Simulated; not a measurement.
# AgAu: equation of state with r2SCAN

The system is AgAu.

```
Au Ag
1.0
     2.93517    0.00000    0.00000
    -1.46758    2.54193    0.00000
     0.00000    0.00000    4.69691
Au Ag
1 1
Direct
  0.66667 0.33333 0.00000
  0.00000 0.00000 0.50000
```

The cell comes from a database or a generator and needn't be the stable form of this composition.

```json
{"Program": "unnamed code", "Task": "equation of state", "Functional": "r2SCAN", "Potentials or basis": "built-in PAW", "Cutoff": "500 eV", "Density cutoff": "2000 eV", "k mesh": "10 × 10 × 6", "Occupations": "fermi-dirac, width 0.05 eV", "Spin": "no spin polarisation"}
```

The equilibrium volume is 17.47 Å³/atom. The bulk modulus at fixed shape and positions is 124 GPa. The pressure derivative of the bulk modulus is 5.7.

Energy against volume, from the lowest point:
| volume (Å³/atom) | energy (meV/atom) |
| --- | --- |
| 16.470 | 25.46 |
| 16.821 | 10.25 |
| 17.171 | 2.06 |
| 17.522 | 0.00 |
| 17.872 | 3.32 |
| 18.223 | 11.33 |
| 18.573 | 23.39 |

All runs of the series together: 24 s on 2 threads of Intel(R) Xeon(R) 6975P-C (Granite Rapids) (shared host).

Caveat: the cell was scaled at fixed shape and fractional positions, which overstates the stiffness of a crystal with free parameters, most of all of layers and chains; the PAW data sets were made with another functional, which shifts forces and pressure a little. The run has no spin-orbit coupling, so splittings on Au are missing.
